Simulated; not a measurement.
The calculation used DFT PBE, scalar-relativistic, plane waves, PAW. All cells share a 420 eV cutoff and Γ-centred k meshes spaced at most 0.3 Å⁻¹ (0.19 for metals, 2π included).

Temperature and zero-point effects are left out. The comparison covers the computed candidates alone. For metals, differences of a few meV/atom aren't resolved. Magnetic atoms first started from parallel or listed moments, and other orders weren't tried. The functional can misorder magnetic and non-magnetic phases.

Q: Which of these relaxed structures of Mn₃C is the lowest in energy?
A. Space group Pnma (No. 62), orthorhombic, a = 4.923 Å, b = 6.688 Å, c = 4.440 Å. Mn on Wyckoff site d (8 atoms of the primitive cell) is coordinated by 2 C at 1.98–1.99 Å (next C at 2.35 Å); Mn on Wyckoff site c (4 atoms of the primitive cell) is coordinated by 2 C at 1.95–1.98 Å; C is coordinated by 6 Mn at 1.95–1.99 Å (next Mn at 2.35 Å).
B. Space group Fm-3m (No. 225), cubic, a = 5.332 Å. Around Mn on Wyckoff site b (1 atom of the primitive cell) lie 8 Mn at 2.31 Å and 6 C at 2.67 Å; around Mn on Wyckoff site c (2 atoms of the primitive cell) lie 4 C at 2.31 Å, 4 Mn at 2.31 Å and 6 Mn at 2.67 Å; around C lie 8 Mn at 2.31 Å and 6 Mn at 2.67 Å.
C. Space group Pm-3m (No. 221), cubic, a = 3.387 Å. Around Mn lie 4 C at 2.39 Å and 8 Mn at 2.39 Å; C is coordinated by 12 Mn at 2.39 Å.

A: A. The Pnma (No. 62) one; the nearest of the others lies 740 meV/atom higher.

Time and hardware: 5 of the runs behind this (PBE cell relaxation; inputs of 2 to 20 atoms) needed 45 s to 7.3 min of wall time each (median 1.9 min), on 1 to 4 threads of various Arm Neoverse and Intel Xeon processors (where recorded). Launch command of the longest: `dft run input.yaml --threads 4 --pin off --max-ram 10240MiB --backend cpu --events-out ev --progress --plain --runs-dir out`. Some hosts were shared, so the times are rough. The program was a development build.
